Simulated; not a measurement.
A plane-wave DFT run (scalar-relativistic PAW potentials unless the input names others): input and command.

```yaml
crystal:
  lattice:
    - [0.0, 0.0, -5.9614246478]
    - [-5.9578656155, 0.0, 0.0]
    - [1.9857566096, 11.230755623, -1.9869428351]
  atoms:
    - { symbol: Be, position: [0.166675, 0.583325, 0.25] }
    - { symbol: Be, position: [0.500025, 1.249975, 0.75] }
    - { symbol: Be, position: [0.666675, 0.583325, 0.25] }
    - { symbol: Be, position: [2.5e-05, 1.249975, 0.75] }
    - { symbol: I, position: [0.376916085, 0.3977691357, 0.3692886739] }
    - { symbol: I, position: [-0.289733915, 1.0644191357, 0.8692886739] }
    - { symbol: I, position: [-0.210216085, 0.4355308643, 0.6307113261] }
    - { symbol: I, position: [0.456433915, 0.7688808643, 0.1307113261] }
    - { symbol: I, position: [-0.043566085, 0.3182513057, 0.1307113261] }
    - { symbol: I, position: [0.289783915, 0.9849013057, 0.6307113261] }
    - { symbol: I, position: [0.210266085, 0.5150486943, 0.8692886739] }
    - { symbol: I, position: [-0.123083915, 0.8483986943, 0.3692886739] }
basis:
  ecutwfc: 420
kpoints:
  mp_grid: { grid: [1, 1, 1] }
hamiltonian:
  xc: pbe
  dispersion: d3bj
scf:
  occupations: { method: gaussian, width: 0.05 }
  max_iter: 50
output:
  forces: true
  eigenvalues: true
  stress: true
```

```bash
dft run input.yaml --threads 2 --pin off --max-ram 5120MiB --backend cpu --events-out ev --progress --plain --runs-dir out
```

Abridged log:
```
Pseudopotentials: kind: paw
Pseudopotential: Be, paw, valence charge 2, recommended cutoff 420 eV (normal)
Pseudopotential: I, paw, valence charge 17, recommended cutoff 420 eV (normal)
Functional definition: PBE
Crystal: 12 atoms, lattice volume = 398.887 Å³
Basis set: ecut = 420 eV, 7751 PW (Γ), exchange–correlation on 80×80×160 points (8 copies of the dense FFT grid, shifted against one another)
Bands: 87, of which v1, the nominal top of the filled ones, is band 72 counted from 1 (71 counted from 0)
Symmetry: 2 space group operations
Space group: P-1 (ITA 2), of the structure as read, at distance tolerance 7.4e-5 Å
k-points: 1
Initial density: superposition of atomic densities (neutral atoms: chi_scale 0, normalization atom), corrected by the library's trained network
Initial wavefunctions: pseudopotential atomic-orbital guess
Functional: x = pbe(κ = 0.804, μ = 0.21951497), c = pbe(β = 0.06672455)
SCF iter   1: F=—  HF=-60483.108214 eV  |F-HF|=—  |Δ(HF+E_count)|=         —  Δρ=2.48e-3  dr2=5.30e-2  ethr=1.77e-3  ⟨swp⟩=14.0  Hψ=468  notcnv=0
SCF iter   2: F=—  HF=-60483.106988 eV  |F-HF|=—  |Δ(HF+E_count)|=   1.23e-3  Δρ=1.49e-3  dr2=1.44e-2  ethr=3.68e-5  ⟨swp⟩=2.0  Hψ=137  notcnv=0  defer=8
SCF iter   3: F=—  HF=-60483.111604 eV  |F-HF|=—  |Δ(HF+E_count)|=   4.62e-3  Δρ=3.74e-4  dr2=9.94e-4  ethr=1.00e-5  ⟨swp⟩=2.0  Hψ=104  notcnv=0  defer=6
automatic band count: iteration 3 solves 83 bands in place of 87: the levels show a gap, and the empty bands left out lie too high to hold charge; the band table lists the bands solved (type scf.n_extra_bands for more)
SCF iter   4: F=—  HF=-60483.112492 eV  |F-HF|=—  |Δ(HF+E_count)|=   8.88e-4  Δρ=1.07e-4  dr2=6.58e-5  ethr=6.90e-7  ⟨swp⟩=2.0  Hψ=108  notcnv=0  defer=6
SCF iter   5: F=—  HF=-60483.112609 eV  |F-HF|=—  |Δ(HF+E_count)|=   1.17e-4  Δρ=2.60e-5  dr2=3.81e-6  ethr=4.57e-8  ⟨swp⟩=2.0  Hψ=108  notcnv=0  defer=6
SCF iter   6: F=—  HF=-60483.112612 eV  |F-HF|=—  |Δ(HF+E_count)|=   3.07e-6  Δρ=7.68e-6  dr2=4.46e-7  ethr=2.65e-9  ⟨swp⟩=2.0  Hψ=144  notcnv=0  defer=6
SCF iter   7: F=-60483.112612 eV  HF=-60483.112612 eV  |F-HF|=1.21e-8  |Δ(HF+E_count)|=   2.94e-7  Δρ=3.41e-6  dr2=7.26e-8  ethr=6.94e-11  ⟨swp⟩=12.0  Hψ=368  notcnv=0
SCF 1 converged in 7 iterations: F = -60483.112612 eV  dr2 = 7.26e-8
SCF converged after 7 iterations
Free energy (F): -60483.112612 eV
Harris-Foulkes:  -60483.112612 eV  (|F-HF|=1.21e-8)
Internal energy: -60483.112612 eV  (E = F + TS)
E sigma→0 (E₀):  -60483.112612 eV
Fermi energy:    6.310772 eV
  E_disp       = -3.121840  (pairwise vdW)
--- Forces (eV/Å), atoms counted from 1 ---
  atom   1  Be     0.08510183     0.04288426     0.02956334
  atom   2  Be    -0.04220658    -0.04301291     0.02733021
  atom   3  Be     0.04220658     0.04301291    -0.02733021
  atom   4  Be    -0.08510183    -0.04288426    -0.02956334
  atom   5  I     -0.27301526    -0.41245758     0.01102547
  atom   6  I     -0.27716224    -0.65021280     0.13500318
  atom   7  I      0.27301526     0.41245758    -0.01102547
  atom   8  I      0.27716224     0.65021280    -0.13500318
  atom   9  I     -0.09671995     1.15897528    -0.04705612
  atom  10  I     -0.21263673     0.43661355    -0.02238354
  atom  11  I      0.09671995    -1.15897528     0.04705612
  atom  12  I      0.21263673    -0.43661355     0.02238354
--- Stress (GPa, compression-positive) ---
        2.833539       0.391692       0.266372
        0.391692      -1.687063      -0.166840
        0.266372      -0.166840       1.882091
  P = ⅓ Tr σ = 1.0095 GPa (10.095 kbar)
```

Find the fault.

The fault is one k-point for a small cell (kpoints.mp_grid.grid: [4, 4, 2] → [1, 1, 1], the first being the value of the sound run). Setting it back cures it. The run converged all the same, with an energy at zero smearing 48.82 meV/atom above the reference's, pressure 1.01 GPa, largest force 1.164 eV/Å, gap on the mesh 3.89 eV, so convergence alone doesn't show that an input is right. A reference run from the same start on usual settings converged with pressure 0.49 GPa, largest force 0.695 eV/Å, gap on the mesh 3.57 eV.

Time: 1.4 s on 2 threads of Intel(R) Xeon(R) CPU @ 2.60GHz (Ice Lake) (shared host), peak memory 0.48 GiB.